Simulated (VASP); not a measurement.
# SrHfO3 (Pm-3m) in VASP: a series of runs, part 2 of 2

VASP 6.6.1. Earlier steps stand in the parts before.

## (4) Single point, revPBE+U

File INCAR:

```
SYSTEM = SrHfO3
PREC = Accurate
ENCUT = 520
EDIFF = 1E-7
ISMEAR = -1
SIGMA = 0.1
LREAL = .FALSE.
LASPH = .TRUE.
NELM = 150
ALGO = Normal
ISIF = 2
LWAVE = .FALSE.
LCHARG = .FALSE.
LMAXMIX = 4
LDAU = .TRUE.
LDAUTYPE = 2
LDAUL = -1 -1 2
LDAUU = 0 0 6
LDAUJ = 0 0 0
LDAUPRINT = 1
GGA = RE
NBANDS = 27
```

File KPOINTS:

```
regular mesh
0
G
  4 4 4
  0 0 0
```

File POSCAR:

```
SrHfO3
1.0
    4.1417530000      0.0000000000      0.0000000000
    0.0000000000      4.1417530000      0.0000000000
    0.0000000000      0.0000000000      4.1417530000
O Sr Hf
3 1 1
Direct
    0.5000000000      0.0000000000      0.0000000000
    0.0000000000      0.5000000000      0.0000000000
    0.0000000000      0.0000000000      0.5000000000
    0.5000000000      0.5000000000      0.5000000000
    0.0000000000      0.0000000000      0.0000000000
```

Potentials or basis: VASP PAW PBE potentials, release 64 (O, Sr_sv, Hf_pv).

Run with:

```bash
$ cat potpaw_PBE.64/O/POTCAR potpaw_PBE.64/Sr_sv/POTCAR potpaw_PBE.64/Hf_pv/POTCAR > POTCAR
$ mpirun -np 1 vasp_std > vasp.out
```

OUTCAR:

```text
SYSTEM = SrHfO3
   PREC = Accurate
   ENCUT = 520
   EDIFF = 1E-7
   ISMEAR = -1
   LREAL = .FALSE.
   LASPH = .TRUE.
   NELM = 150
   ISIF = 2
   GGA = RE

 ion  position               nearest neighbor table
   1  0.500  0.000  0.000-   5 2.07   5 2.07   4 2.93   4 2.93   4 2.93   4 2.93
   2  0.000  0.500  0.000-   5 2.07   5 2.07   4 2.93   4 2.93   4 2.93   4 2.93
   3  0.000  0.000  0.500-   5 2.07   5 2.07   4 2.93   4 2.93   4 2.93   4 2.93
[... 529 lines left out ...]
  -------------------------------------------------------------------------------------
  Total        4.6307528      4.6307528      4.6307528      0.0000000     -0.0000000     -0.0000000
  in kB      104.4262291    104.4262291    104.4262291      0.0000000     -0.0000000     -0.0000000
  external PRESSURE =     104.4262291 kB  Pullay stress =       0.0000000 kB

 VOLUME and BASIS-vectors are now :
 -----------------------------------------------------------------------------
  energy-cutoff  :      520.00
  volume of cell :       71.05
      direct lattice vectors                 reciprocal lattice vectors
     4.141753000  0.000000000  0.000000000     0.241443659  0.000000000  0.000000000
     0.000000000  4.141753000  0.000000000     0.000000000  0.241443659  0.000000000
     0.000000000  0.000000000  4.141753000     0.000000000  0.000000000  0.241443659

 POSITION                                       TOTAL-FORCE (eV/Angst)
 -----------------------------------------------------------------------------------
      2.07088      0.00000      0.00000         0.000000      0.000000      0.000000
      0.00000      2.07088      0.00000         0.000000      0.000000      0.000000
      0.00000      0.00000      2.07088         0.000000      0.000000      0.000000
      2.07088      2.07088      2.07088         0.000000      0.000000      0.000000
      0.00000      0.00000      0.00000         0.000000      0.000000      0.000000
 -----------------------------------------------------------------------------------
    total drift:                                0.000000      0.000000     -0.000000

  FREE ENERGIE OF THE ION-ELECTRON SYSTEM (eV)
  ---------------------------------------------------
  free  energy   TOTEN  =       -37.9886023906 eV

  energy  without entropy=      -37.9886023905  energy(sigma->0) =      -37.98860239
```

OSZICAR:

```text
N       E                     dE             d eps       ncg     rms          rms(c)
DAV:   1     0.222517361659E+03    0.22252E+03   -0.20457E+04   540   0.135E+03
DAV:   2    -0.322053891473E+02   -0.25472E+03   -0.24591E+03   680   0.330E+02
DAV:   3    -0.454277191310E+02   -0.13222E+02   -0.13168E+02   816   0.696E+01
DAV:   4    -0.456757198116E+02   -0.24800E+00   -0.24764E+00   805   0.739E+00
DAV:   5    -0.456786128484E+02   -0.28930E-02   -0.28930E-02   714   0.662E-01    0.631E+01
DAV:   6    -0.380420291743E+02    0.76366E+01   -0.34368E+01   618   0.322E+01    0.546E+01
DAV:   7    -0.379800558197E+02    0.61973E-01   -0.16881E+00   691   0.793E+00    0.367E+01
DAV:   8    -0.380198465432E+02   -0.39791E-01   -0.55260E-01   636   0.549E+00    0.112E+01
DAV:   9    -0.379876466102E+02    0.32200E-01   -0.14107E-01   645   0.252E+00    0.319E+00
DAV:  10    -0.379886382705E+02   -0.99166E-03   -0.12450E-02   748   0.738E-01    0.984E-01
DAV:  11    -0.379885201868E+02    0.11808E-03   -0.64211E-04   665   0.159E-01    0.204E-01
DAV:  12    -0.379886036795E+02   -0.83493E-04   -0.19656E-04   720   0.914E-02    0.284E-01
DAV:  13    -0.379886031991E+02    0.48043E-06   -0.21691E-05   745   0.344E-02    0.166E-02
DAV:  14    -0.379886024479E+02    0.75118E-06   -0.31940E-06   759   0.122E-02    0.203E-02
DAV:  15    -0.379886024454E+02    0.25225E-08   -0.11513E-06   631   0.641E-03    0.240E-03
DAV:  16    -0.379886023906E+02    0.54809E-07   -0.47517E-08   562   0.135E-03
   1 F= -.37988602E+02 E0= -.37988602E+02  d E =-.868107E-10
```

stdout:

```text
POSCAR found type information on POSCAR O SrHf
 POSCAR found :  3 types and       5 ions
 scaLAPACK will be used
 -----------------------------------------------------------------------------
|                                                                             |
|                                                                             |
|     You enforced a specific xc type in the INCAR file but a different       |
|     I HOPE YOU KNOW WHAT YOU ARE DOING!                                     |
|                                                                             |
 -----------------------------------------------------------------------------

 LDA part: xc-table for (Slater+PW92), standard interpolation
 POSCAR, INCAR and KPOINTS ok, starting setup
 FFT: planning ... GRIDC
 FFT: planning ... GRID_SOFT
 FFT: planning ... GRID
 WAVECAR not read
 entering main loop
```

Run time: 52 s. Hardware: 1 thread of AMD EPYC, shared host; peak memory 0.15 GiB.

Results:

| Quantity | Value |
| --- | --- |
| Free energy | -37.9886 eV |
| Pressure | 10.4 GPa |
| Band gap on the k mesh | 4.55 eV, indirect (least direct gap 4.97 eV) |

Levels at points of the mesh, in eV from the valence-band top:
| k point | band 17 | band 18 | band 19 | band 20 | band 21 | band 22 |
| --- | --- | --- | --- | --- | --- | --- |
| (0.00, 0.00, 0.00) | -0.41 | -0.41 | -0.41 | 4.55 | 4.69 | 4.69 |
| (0.50, 0.00, 0.00) | -1.63 | -0.62 | -0.62 | 5.56 | 6.44 | 6.60 |
| (0.50, 0.50, 0.00) | -1.44 | -1.17 | -0.07 | 6.63 | 7.15 | 7.21 |
| (0.50, 0.50, 0.50) | 0.00 | 0.00 | 0.00 | 6.08 | 6.08 | 6.08 |

Eigenvalues of the final occupation matrices:
```tsv
site	spin	trace	eigenvalues
site 5 d	1	0.68	0.08 0.08 0.08 0.23 0.23
site 5 d	2	0.68	0.08 0.08 0.08 0.23 0.23
```

Caveat: the PAW data sets were made with another functional, which shifts forces and pressure a little; spin-orbit coupling is left out, which moves the levels of the heavy elements. A k mesh can miss the band edges.

## (5) Single point, PBE

File INCAR:

```
  PREC = Accurate
  ENCUT = 520
  EDIFF = 1E-6
  ISMEAR = -1
  SIGMA = 0.1
  LREAL = F
  LASPH = T
  NELM = 60
  ALGO = Fast
  ISIF = 2
  LWAVE = F
  LCHARG = F
  GGA = PE
  ISYM = 0
  NBANDS = 27
```

File KPOINTS:

```
regular mesh
0
Gamma
  4 4 4
```

POSCAR is that of step 4.

Run with:

```bash
$ cat potpaw_PBE.64/O/POTCAR potpaw_PBE.64/Sr_sv/POTCAR potpaw_PBE.64/Hf_pv/POTCAR > POTCAR
$ mpirun -np 1 vasp_std > vasp.out
```

It took 3 min on 1 thread of AMD EPYC, shared host; peak memory 0.19 GiB.

It converged, with:

```yaml
Free_energy: -43.2582 eV
Pressure: -0.4 GPa
Band_gap_on_the_k_mesh: 3.73 eV, indirect (least direct gap 4.06 eV)
```

Levels at points of the mesh, in eV from the valence-band top:
```
           k point  band 15  band 16  band 17  band 18  band 19  band 20  band 21  band 22  band 23  band 24
(0.00, 0.00, 0.00)    -0.98    -0.98    -0.33    -0.33    -0.33     3.73     3.73     3.73     4.53     5.00
(0.50, 0.00, 0.00)    -2.01    -2.01    -1.61    -0.52    -0.52     4.28     6.41     6.46     6.46     6.57
(0.00, 0.50, 0.00)    -2.01    -2.01    -1.61    -0.52    -0.52     4.28     6.41     6.46     6.46     6.57
(0.00, 0.00, 0.50)    -2.01    -2.01    -1.61    -0.52    -0.52     4.28     6.41     6.46     6.46     6.57
(0.50, 0.50, 0.00)    -2.38    -1.41    -1.41    -1.00    -0.07     6.39     6.39     6.63     6.93     8.08
(0.00, 0.50, 0.50)    -2.38    -1.41    -1.41    -1.00    -0.07     6.39     6.39     6.63     6.93     8.08
(0.50, 0.00, 0.50)    -2.38    -1.41    -1.41    -1.00    -0.07     6.39     6.39     6.63     6.93     8.08
(0.50, 0.50, 0.50)    -3.42    -3.42     0.00     0.00     0.00     6.13     6.13     6.13     8.03     8.03
```

Caveat: spin-orbit coupling is left out, which moves the levels of the heavy elements. A k mesh can miss the band edges.

## (6) The runs side by side

| level | U | smearing | gap on the mesh (eV) | pressure (GPa) |
| --- | --- | --- | --- | --- |
| PBE | - | fermi-dirac 0.1 eV | 3.73 | -0.4 |
| PBE | - | gaussian 0.001 eV | 3.73 | -0.4 |
| revPBE+U | Hf d U = 6.0 eV | fermi-dirac 0.1 eV | 4.55 | 10.4 |

Alike in all rows: task single point; potentials or basis VASP PAW PBE potentials, release 64 (O, Sr_sv, Hf_pv); no spin polarisation; cell as given; k mesh 4 × 4 × 4; cutoff (eV) 520.

On the cell as given the gap runs from 3.73 eV (PBE) to 4.55 eV (revPBE+U). The pressure there spans -0.4 GPa (PBE) to 10.4 GPa (revPBE+U); a positive pressure means that this level wants a larger cell, a negative one a smaller.

Caveats: spin-orbit coupling is left out, which moves the levels of the heavy elements; the PAW data sets were made with another functional, which shifts forces and pressure a little (some runs).

Absolute energies hang on the potentials; compare differences alone.
